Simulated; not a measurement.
# SnS (F-43m): a series of runs

Aim: see how the results for SnS move with the level of theory and the settings. Levels: PBE, PBE0. Tasks: Born charges and dielectric tensor, phonons, band structure.

Everything below comes from runs of the program. Logs are shortened: lines on timing, memory, paths and dates and some standing lists are left out, and cuts for length are marked.

## 1. The crystal as given

Symmetry: F-43m, No. 216, cubic system. Conventional cell: a = 6.530 Å, b = 6.530 Å, c = 6.530 Å, α = 90.00°, β = 90.00°, γ = 90.00°. Around Sn (site symmetry -43m) lie 4 S at 2.83 Å. Around S (site symmetry -43m) lie 4 Sn at 2.83 Å.

Measurements of this composition are mostly on another form, of space group No. 62.

## 2. Born charges and dielectric tensor, PBE

File input.yaml:

```yaml
crystal:
  lattice:
    - [0.0, 3.265142, 3.265142]
    - [3.265142, 0.0, 3.265142]
    - [3.265142, 3.265142, 0.0]
  atoms:
    - { symbol: Sn, position: [0.0, 0.0, 0.0] }
    - { symbol: S, position: [0.25, 0.25, 0.25] }
hamiltonian:
  xc: pbe
  pseudopotentials: { kind: paw }
kpoints:
  mp_grid: { grid: [6, 6, 6] }
scf:
  occupations: { method: fixed }
output:
  eigenvalues: true
dielectric:
  method: response
```

Potentials or basis: built-in PAW.

Launch:

```sh
$ dft run input.yaml --threads 2 --pin off --max-ram 5632MiB --backend cpu --events-out ev --progress --plain --runs-dir out
```

What it wrote:

```text
Warning: RAYON_NUM_THREADS=2 ignored (pool sized by the plan → 2); use --threads N
Engine: dft, x86_64-unknown-linux-gnu
Pseudopotentials: kind: paw
Pseudopotential: Sn, paw, valence charge 14, recommended cutoff 420 eV (normal), Sn.paw
Pseudopotential: S, paw, valence charge 6, recommended cutoff 420 eV (normal), S.paw
Functional definition: PBE
  parameter kappa = 0.804
  parameter beta = 0.06672455060314922
  exchange = pbe_x(kappa = kappa, mu = beta*pi^2/3)
  correlation = pbe_c(beta = beta)
Crystal: 2 atoms, lattice volume = 69.620 Å³
Basis set: ecut = 420 eV, 1363 PW (Γ), exchange–correlation on 64×64×64 points (8 copies of the dense FFT grid, shifted against one another)
Bands: 14, of which v1, the nominal top of the filled ones, is band 10 counted from 1 (9 counted from 0)
Symmetry: 24 space group operations
k-points: 46 of 216 (irreducible under 4 space group operations, time reversal used)
Non-local potential: Sn, projectors of the file, l = 0: 2, l = 1: 2, l = 2: 2, l = 3: 2
Non-local potential: S, projectors of the file, l = 0: 2, l = 1: 2, l = 2: 2
PAW form: soft (Blöchl's): semilocal exchange-correlation on the pseudo side does not see the compensation charge
PAW one-centre angular grid: Sn, 590 points (default); XC on 64 Gauss nodes
PAW one-centre angular grid: S, 110 points (default); XC on 64 Gauss nodes
Initial density: superposition of atomic densities (neutral atoms: chi_scale 0, normalization atom), corrected by the library's trained network
Initial wavefunctions: pseudopotential atomic-orbital guess
Functional: x = pbe(κ = 0.804, μ = 0.2195149727645171), c = pbe(β = 0.06672455060314922)
SCF iter   1: F=—  HF=-6926.630119 eV  |F-HF|=—  |Δ(HF+E_count)|=         —  Δρ=2.74e-3  dr2=1.32e-2  ethr=1.77e-3  ⟨swp⟩=5.0  Hψ=3248  notcnv=0  defer=65
preconditioner: auto → none  [insulator: Δε(μ)=0.352 eV  Ē_g=8.824 eV  n_scr=14 (ndim 8)  ℏωp=14.1 eV  f_vac=0.102  ε∞_Penn≈3.5]
SCF iter   2: F=—  HF=-6926.628323 eV  |F-HF|=—  |Δ(HF+E_count)|=   1.80e-3  Δρ=1.75e-3  dr2=3.43e-3  ethr=6.59e-5  ⟨swp⟩=2.2  Hψ=1354  notcnv=0  defer=80
SCF iter   3: F=—  HF=-6926.627848 eV  |F-HF|=—  |Δ(HF+E_count)|=   4.75e-4  Δρ=5.65e-4  dr2=3.52e-4  ethr=1.72e-5  ⟨swp⟩=2.0  Hψ=882  notcnv=0  defer=79
SCF iter   4: F=—  HF=-6926.628371 eV  |F-HF|=—  |Δ(HF+E_count)|=   5.23e-4  Δρ=2.48e-4  dr2=3.59e-5  ethr=1.76e-6  ⟨swp⟩=3.0  Hψ=1207  notcnv=0  defer=83
SCF iter   5: F=—  HF=-6926.628368 eV  |F-HF|=—  |Δ(HF+E_count)|=   3.02e-6  Δρ=8.78e-5  dr2=3.02e-6  ethr=1.79e-7  ⟨swp⟩=2.0  Hψ=1120  notcnv=0  defer=22
SCF iter   6: F=—  HF=-6926.628366 eV  |F-HF|=—  |Δ(HF+E_count)|=   2.39e-6  Δρ=7.37e-5  dr2=2.29e-6  ethr=1.51e-8  ⟨swp⟩=2.0  Hψ=1104  notcnv=0
SCF iter   7: F=—  HF=-6926.628367 eV  |F-HF|=—  |Δ(HF+E_count)|=   9.82e-7  Δρ=3.48e-5  dr2=5.14e-7  ethr=1.15e-8  ⟨swp⟩=2.5  Hψ=893  notcnv=0
SCF iter   8: F=—  HF=-6926.628366 eV  |F-HF|=—  |Δ(HF+E_count)|=   2.47e-7  Δρ=7.73e-6  dr2=2.44e-8  ethr=2.57e-9  ⟨swp⟩=2.0  Hψ=874  notcnv=0
SCF iter   9: F=—  HF=-6926.628366 eV  |F-HF|=—  |Δ(HF+E_count)|=   1.07e-8  Δρ=8.89e-7  dr2=2.66e-10  ethr=1.22e-10  ⟨swp⟩=2.0  Hψ=1047  notcnv=0
SCF iter  10: F=-6926.628366 eV  HF=-6926.628366 eV  |F-HF|=3.64e-12  |Δ(HF+E_count)|=  7.19e-11  Δρ=7.27e-8  dr2=1.74e-12  ethr=1.00e-12  ⟨swp⟩=3.9  Hψ=2305  notcnv=0
SCF 1 converged in 10 iterations: F = -6926.628366 eV  dr2 = 1.74e-12
NSCF: frozen V_eff on 46 k-points
NSCF: frozen V_eff on 24 k-points
DFPT response loops at Γ: preconditioner auto → none (the input reference at scf.mixing.eps_inf says where Resta's filter doesn't serve); β = 0.50; Broyden in place of MSR1
── the response to a field inside a basis, on 8×8×8 k-points: an SCF that follows is theirs, and a resumed run solves both again ──
Bands: 11, of which v1, the nominal top of the filled ones, is band 10 counted from 1 (9 counted from 0)
k-points: 60 of 512 (irreducible under 6 space group operations, time reversal used)
Initial density: handed on by an earlier stage of this run
Initial wavefunctions: pseudopotential atomic-orbital guess (no wavefunctions were taken with the density)
Eigensolver: Dense (60 Hₖ)
SCF iter   1: F=—  HF=-6926.627233 eV  |F-HF|=—  |Δ(HF+E_count)|=         —  Δρ=5.71e-5  dr2=4.37e-7  ethr=1.00e-1
preconditioner: auto → none  [insulator: Δε(μ)=0.338 eV  Ē_g=6.930 eV  n_scr=14 (ndim 8)  ℏωp=14.1 eV  f_vac=0.126  ε∞_Penn≈5.1]
SCF iter   2: F=—  HF=-6926.627234 eV  |F-HF|=—  |Δ(HF+E_count)|=   7.95e-7  Δρ=2.75e-5  dr2=1.20e-7  ethr=2.19e-9
SCF iter   3: F=-6926.627234 eV  HF=-6926.627234 eV  |F-HF|=5.03e-8  |Δ(HF+E_count)|=   3.27e-7  Δρ=8.47e-6  dr2=7.20e-8  ethr=6.02e-10
SCF 1 converged in 3 iterations: F = -6926.627234 eV  dr2 = 7.20e-8
DFPT response loops at Γ: mixed as the last ones told, above
SCF converged after 10 iterations
Free energy (F): -6926.628366 eV
Harris-Foulkes:  -6926.628366 eV  (|F-HF|=3.64e-12)
Internal energy: -6926.628366 eV  (E = F + TS)
E sigma→0 (E₀):  -6926.628366 eV
Fermi energy:    4.702692 eV
--- Per-component energies (eV) ---
  E_band       = -173.467297
  E_kinetic    = 289.557096
  E_local      = -1434.702651  (includes V_loc(G=0)·N_el)
  E_nonlocal   = -4.396930
  E_hartree    = 755.588318
  E_xc         = -479.590389
  E_vxc        = -182.616896  (∫ρ·V_xc dr)
  E_paw        = -4731.799328  (= ΣΔE_a)
  E_vpaw       = -352.484563  (= ΣTr[D̂ρ^β])
  E_aug_tail   = 0.000001  (compensation charges beyond the density's cutoff)
  E_ewald      = -1321.284484
  E_smearing   = -0.000000  (= −TS)
  E_closure    = 0.000000  (closes the sum)
  Σ components = -6926.628366   (vs F -6926.628366, Δ=0.00e0)
--- Band table (eV; the first three rows and the last of 46) ---
  k-point 0: bands = ["-16.8331", "-16.8331", "-16.8331", "-16.8209", "-16.8209", "-8.1360", "-0.1533", "2.4603", "2.4603", "2.4603", "6.6493", "6.6493", "6.6493", "10.2880"]
  k-point 1: bands = ["-16.8340", "-16.8321", "-16.8321", "-16.8207", "-16.8207", "-8.0173", "-0.7873", "2.3240", "2.3240", "2.7686", "6.6133", "6.8917", "6.8917", "11.2281"]
  k-point 2: bands = ["-16.8357", "-16.8304", "-16.8304", "-16.8200", "-16.8200", "-7.7496", "-1.7709", "2.0895", "2.0895", "2.8689", "7.2414", "7.2414", "7.3305", "11.6365"]
  k-point 45: bands = ["-16.8382", "-16.8289", "-16.8259", "-16.8212", "-16.8193", "-7.4480", "-2.3596", "0.9316", "1.4842", "4.4797", "6.8837", "7.1975", "8.7551", "10.4295"]
--- Dielectric response (ions clamped): 3 representative field directions + reference, inside a basis on a mesh of 512 k-points (Σ response iterations 15) ---
  ε∞ (high-frequency dielectric tensor):
        9.622215    -0.000000    -0.000000
       -0.000000     9.622215     0.000000
       -0.000000     0.000000     9.622215
  Born effective charges Z* (e; rows j = field, columns β = displacement):
    site 0:
         2.48122   -0.00000   -0.00000
         0.00000    2.48122    0.00000
        -0.00000   -0.00000    2.48122
    site 1:
        -2.48122    0.00000    0.00000
        -0.00000   -2.48122   -0.00000
         0.00000    0.00000   -2.48122
  Z* charge neutrality: 1.540e-3 e pre-enforcement
  solved inside a basis spanned on kpoints, on 8×8×8 k-points, its susceptibility summed on 10×10×10: ε∞ is read to err by 3.5e-2, Z* by 1.6e-2 e (field_mesh: kpoints solves on kpoints); Z* is corrected for what the basis lacks
```

Wall time 23 s (2 threads of Intel Xeon Platinum 8375C at 2.90GHz (Ice Lake), shared host); peak memory 0.58 GiB.

What came out:

```yaml
Free_energy: -6926.6284 eV
Band_gap_on_the_k_mesh: 0.32 eV, indirect (least direct gap 0.74 eV)
Electronic_dielectric_tensor_diagonal: 9.62
Born_charges_mean_of_the_diagonal: Sn +2.48; S -2.48 e
```

Electronic dielectric tensor:
```
9.62 0.00 0.00
0.00 9.62 0.00
0.00 0.00 9.62
```

Born effective charge tensors (e):
atom 1, Sn
```
2.48 0.00 0.00
0.00 2.48 0.00
0.00 0.00 2.48
```
atom 2, S
```
-2.48  0.00  0.00
 0.00 -2.48  0.00
 0.00  0.00 -2.48
```

Caveat: the gap is small at this level, which inflates the dielectric constant; spin-orbit coupling is left out, which moves the levels of the heavy elements. A k mesh can miss the band edges.

## 3. Phonons, PBE

input.yaml, as its differences from that of step 2:

```diff
@@ -15,5 +15,12 @@
   occupations: { method: fixed }
-output:
-  eigenvalues: true
-dielectric:
-  method: response
+phonons:
+  method: dfpt
+  dielectric: true
+  rigid_motions: translations
+  qmesh: [2, 2, 2]
+  temperatures: { t_max: 1000, t_step: 100 }
+  qpath:
+    path:
+      - [[0.0, 0.0, 0.0], [0.5, 0.0, 0.5], [0.5, 0.25, 0.75], [0.375, 0.375, 0.75], [0.0, 0.0, 0.0], [0.5, 0.5, 0.5], [0.625, 0.25, 0.625], [0.5, 0.25, 0.75], [0.5, 0.5, 0.5], [0.375, 0.375, 0.75]]
+      - [[0.625, 0.25, 0.625], [0.5, 0.0, 0.5]]
+    npoints: 8
```

Potentials or basis: built-in PAW.

Launch:

```sh
$ dft run input.yaml --threads 2 --pin off --max-ram 5632MiB --backend cpu --events-out ev --progress --plain --runs-dir out
```

What it wrote:

```text
Warning: phonons: the dynamical matrix that this run interpolates holds no multipole term above the dipole-dipole one, and a site of this crystal is no centre of inversion, so its interpolated transverse optical and acoustic branches and sound speeds can stay off near Gamma, and the density of states and the thermodynamics with them. What a run solves at a wave vector of phonons.qpoints, Gamma apart, where the deck admits one, is free of this, and under fd what a larger phonons.supercell samples
Warning: RAYON_NUM_THREADS=2 ignored (pool sized by the plan → 2); use --threads N
[... 9 set-up lines as earlier in the session ...]
Crystal: 2 atoms, lattice volume = 69.620 Å³
[... 111 lines left out ...]
        198.80      1             5.6268
  optical modes at Γ + LO–TO along q̂ = [0.0000, 0.0000, 1.0000]:
      ω (cm⁻¹)  modes    IR ((D/Å)²/amu)
        146.99      2            11.2535
        198.80      1             5.6268
--- Phonons (arbitrary-q DFPT): 3 irreducible q on the 2×2×2 mesh ---
  q = [0.0000, 0.0000, 0.0000] (star 1, of the zone-centre solve; hermiticity 3.73e-6, symmetrization 1.83e-12): -0.00 0.00 0.00 146.99 146.99 146.99
  q = [0.0000, 0.0000, -0.5000] (star 4, 2 solved perturbations on 68 of 216 k-point pairs; hermiticity 5.01e-6, symmetrization 8.85e-7): -19.43 -19.43 106.48 121.07 121.07 173.11
  q = [0.0000, -0.5000, -0.5000] (star 3, 4 solved perturbations in 152 linear systems a pass and spin channel, the states on 46 of 216 k-point pairs; hermiticity 1.71e-6, symmetrization 4.15e-9): -115.38 -115.38 71.25 71.25 112.53 198.38
  sum rule: each row above includes the acoustic sum rule's correction from the zone centre's row sums; it moved no ω² by more than (0.63 cm⁻¹)²
  mesh force constants: q→R imaginary residual 5.33e-18; ASR residual 1.716e-4 → 0.000e0 eV/Å²; symmetrization residual 1.332e-15 eV/Å²
  interpolated dispersion: 83 rows × 6 modes
  density of states and harmonic sums: on the 16×16×16 q-mesh, interpolated from the force constants of a 2×2×2 supercell (with the dipole–dipole term)
  largest difference from the sums on the solved wave vectors: F 2.46e-1 eV, S 3.24e-4 and C_V 8.09e-5 eV/K
  zero-point energy: 0.031370 eV/cell   skipped modes (ω ≤ 0): 183, of them read as no rigid motion or as one in doubt: 180 (1.213e0 modes/cell left out, lowest -115.38 cm⁻¹)   left out of the sums: 2.02e-1 of the cell's modes: C_V's classical limit lies that fraction below 3 k_B per atom; for a crystal, a wire or a layer, F and S can be off by more, and a phonons.interpolated_qmesh denser along its periods is the remedy for the sampling
```

Wall time 40 s (2 threads of Intel Xeon Platinum 8375C at 2.90GHz (Ice Lake), shared host); peak memory 0.61 GiB.

What came out:

| Property | Result |
| --- | --- |
| Free energy | -6926.6284 eV |
| Band gap on the k mesh | 0.32 eV, indirect (least direct gap 0.74 eV) |
| Highest phonon frequency, LO-TO splitting left out | 198 cm⁻¹ |
| Most unstable mode | 115i cm⁻¹ |

Levels at points of the mesh, in eV from the valence-band top:
```csv
k point,band 7,band 8,band 9,band 10,band 11,band 12,band 13,band 14
"(0.00, 0.00, 0.00)",-4.86,-2.24,-2.24,-2.24,1.95,1.95,1.95,5.59
"(0.00, 0.00, -0.50)",-6.91,-2.72,-2.72,-1.90,2.64,2.64,3.32,7.02
"(0.00, -0.50, -0.50)",-7.18,-3.38,-3.38,-0.42,0.32,4.60,4.60,5.69
"(-0.50, 0.00, 0.00)",-6.91,-2.72,-2.72,-1.90,2.64,2.64,3.32,7.02
"(-0.50, 0.00, -0.50)",-7.18,-3.38,-3.38,-0.42,0.32,4.60,4.60,5.69
```

Phonon frequencies in cm⁻¹ (negative: imaginary):
```csv
q point,frequencies
"(0.000, 0.000, 0.000)",0 0 0 147 147 147
"(0.000, 0.000, -0.500)",-19 -19 106 121 121 173
"(0.000, -0.500, -0.500)",-115 -115 71 71 113 198
```

Caveat: some modes are imaginary; spin-orbit coupling is left out, which moves the levels of the heavy elements; the q mesh is small, so phonon branches between its points and thermal values are rough. A k mesh can miss the band edges.

## 4. Band structure, PBE0

File input.yaml:

```yaml
crystal:
  lattice:
    - [0.0, 3.265142, 3.265142]
    - [3.265142, 0.0, 3.265142]
    - [3.265142, 3.265142, 0.0]
  atoms:
    - { symbol: Sn, position: [0.0, 0.0, 0.0] }
    - { symbol: S, position: [0.25, 0.25, 0.25] }
hamiltonian:
  xc: pbe0
  pseudopotentials: { kind: paw }
kpoints:
  mp_grid: { grid: [4, 4, 4] }
  band_path:
    path:
      - [[0.0, 0.0, 0.0], [0.5, 0.0, 0.5], [0.5, 0.25, 0.75], [0.375, 0.375, 0.75], [0.0, 0.0, 0.0], [0.5, 0.5, 0.5], [0.625, 0.25, 0.625], [0.5, 0.25, 0.75], [0.5, 0.5, 0.5], [0.375, 0.375, 0.75]]
      - [[0.625, 0.25, 0.625], [0.5, 0.0, 0.5]]
    npoints: 4
scf:
  occupations: { method: fermi_dirac, width: 0.05 }
  n_extra_bands: 6
output:
  forces: true
  stress: true
  eigenvalues: true
  fatbands: false
  write_density: true
  write_potential: true
  elf: true
  volumetric_format: npy
```

Launch:

```sh
$ dft run input.yaml --threads 2 --pin off --max-ram 5632MiB --backend cpu --events-out ev --progress --plain --runs-dir out
```

It took 1.9 min on 2 threads of Intel Xeon Platinum 8375C at 2.90GHz (Ice Lake), shared host; peak memory 0.83 GiB.

It converged, with:

```
Free energy             : -6930.4522 eV
Pressure                : -0.7 GPa
Band gap on the k mesh  : 1.18 eV, indirect (least direct gap 1.84 eV)
Band gap along the path : 1.18 eV, indirect (least direct gap 1.84 eV)
```

Levels at the corners of the path, in eV from the valence-band top:
```tsv
point	band 7	band 8	band 9	band 10	band 11	band 12	band 13	band 14
Γ	-5.48	-2.82	-2.82	-2.82	2.99	2.99	2.99	6.62
X	-8.21	-4.09	-4.09	-0.66	1.18	5.94	5.94	6.82
W	-8.16	-4.44	-4.32	0.00	3.17	3.30	5.64	6.68
K	-8.14	-4.59	-3.87	-0.47	2.39	4.90	5.21	6.61
Γ	-5.48	-2.82	-2.82	-2.82	2.99	2.99	2.99	6.62
L	-7.92	-3.35	-3.35	-2.26	3.73	3.73	4.47	8.09
U	-8.14	-4.59	-3.87	-0.47	2.39	4.90	5.21	6.61
W	-8.16	-4.44	-4.32	0.00	3.17	3.30	5.64	6.68
L	-7.92	-3.35	-3.35	-2.26	3.73	3.73	4.47	8.09
K	-8.14	-4.59	-3.87	-0.47	2.39	4.90	5.21	6.61
U	-8.14	-4.59	-3.87	-0.47	2.39	4.90	5.21	6.61
X	-8.21	-4.09	-4.09	-0.66	1.18	5.94	5.94	6.82
```

Caveat: spin-orbit coupling is left out, which moves the levels of the heavy elements; the PAW data sets come from PBE, with cores solved anew for the run's functional, which leaves a small shift of forces and pressure; the thresholds are loose for stress.

## 5. The runs side by side

| task | level | k mesh | smearing | q mesh | points for each segment of the path | gap on the mesh (eV) |
| --- | --- | --- | --- | --- | --- | --- |
| Born charges and dielectric tensor | PBE | 6 × 6 × 6 | fixed | - | - | 0.32 |
| phonons | PBE | 6 × 6 × 6 | fixed | 2 × 2 × 2 | 8 | 0.32 |
| band structure | PBE0 | 4 × 4 × 4 | fermi-dirac 0.05 eV | - | 4 | 1.18 |

Alike in all rows: potentials or basis built-in PAW; no spin polarisation; cell as given; cutoff (eV) 420.

On the cell as given the gap runs from 0.32 eV (PBE) to 1.18 eV (PBE0); the meshes differ, which moves gaps too.

Caveats: spin-orbit coupling is left out, which moves the levels of the heavy elements; the gap is small at this level, which inflates the dielectric constant (some runs); some modes are imaginary (some runs); the PAW data sets come from PBE, with cores solved anew for the run's functional, which leaves a small shift of forces and pressure (some runs); the thresholds are loose for stress (some runs).

Total energies depend on the potentials used, so only differences within one code and one set of settings carry meaning.
